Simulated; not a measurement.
# Does relaxation matter for the field gradients of WO3?

Start: a structure deposited in the COD.

Space group P2_1/c (No. 14); a = 5.2610, b = 5.1280, c = 7.6500 Å, β = 92.05°.

```csv
site,Wyckoff,site symmetry,x,y,z
W,4e,1,0.2563,0.2681,0.2882
O5,4e,1,0.9580,0.0390,0.2020
O9,4e,1,0.4420,0.9540,0.1990
O13,4e,1,0.2550,0.3270,0.0120
```

One atom of each set is listed.

Method: Kohn–Sham DFT, PBE, plane waves and PAW, scalar-relativistic, 420 eV cutoff, Γ-centred 4×4×3 k-points, Fermi–Dirac smearing 0.02 eV.

The largest force at the start is 1.1 eV/Å. Relaxing the ions at fixed cell moves them by 0.081 Å at most (atom 9, O) and 0.057 Å rms.

| site | moved (Å) | first shell before | first shell after | V_zz before (10²¹ V/m²) | η before |
| --- | --- | --- | --- | --- | --- |
| W | 0.031 | 6 O at 1.78–2.13 Å | 6 O at 1.77–2.16 Å | -13.94 | 0.18 |
| O5 | 0.055 | 2 W at 1.79–2.05 Å, angle 155° | 2 W at 1.83–2.00 Å, angle 156° | 3.22 | 0.59 |
| O9 | 0.081 | 2 W at 1.85–2.02 Å, angle 145° | 2 W at 1.84–1.99 Å, angle 150° | 4.52 | 0.08 |
| O13 | 0.052 | 2 W at 1.78–2.13 Å, angle 156° | 2 W at 1.77–2.16 Å, angle 154° | 3.00 | 0.42 |

(1) What are V_zz and η after the relaxation?

Answers

(1) 

```json
{"site": "W", "V_zz after": "14.67", "η after": "0.37", "change of V_zz": "–"}
{"site": "O5", "V_zz after": "3.84", "η after": "0.42", "change of V_zz": "+0.62"}
{"site": "O9", "V_zz after": "4.32", "η after": "0.12", "change of V_zz": "-0.20"}
{"site": "O13", "V_zz after": "2.56", "η after": "0.18", "change of V_zz": "-0.44"}
```

The largest change of V_zz along a kept axis is on O5, from 3.22 to 3.84. The whole tensor moves most on W, by 12.08 along its most changed direction. In per cent, |V_zz| changes by -15 to +19 on O (all sites that start above 0.5, bar those whose gradient vanishes or changes sign or whose main axis turns by over 40°). Where |V_zz| stays above 0.1 and the axes keep their order, η moves most on O13, from 0.42 to 0.18. On W the largest principal value lies along another axis in the second run, so the two V_zz can't be compared directly.

Without spin–orbit coupling the gradients at and beside W can be off by some per cent, at some sites by more.
After: At this cell the principal stresses reach 5 GPa in size with PBE, which can matter for small gradients.

Cost: of two timed runs behind this (inputs of 16 atoms), the shorter took 33 s of wall time and the longer 99 s, on one thread of Arm Neoverse V2. Launch command: `dft run input.yaml --threads 1 --pin off --max-ram 3072MiB --backend cpu --events-out ev --progress --plain --runs-dir out`. The hosts were shared, so the times are rough. The program was a development build.
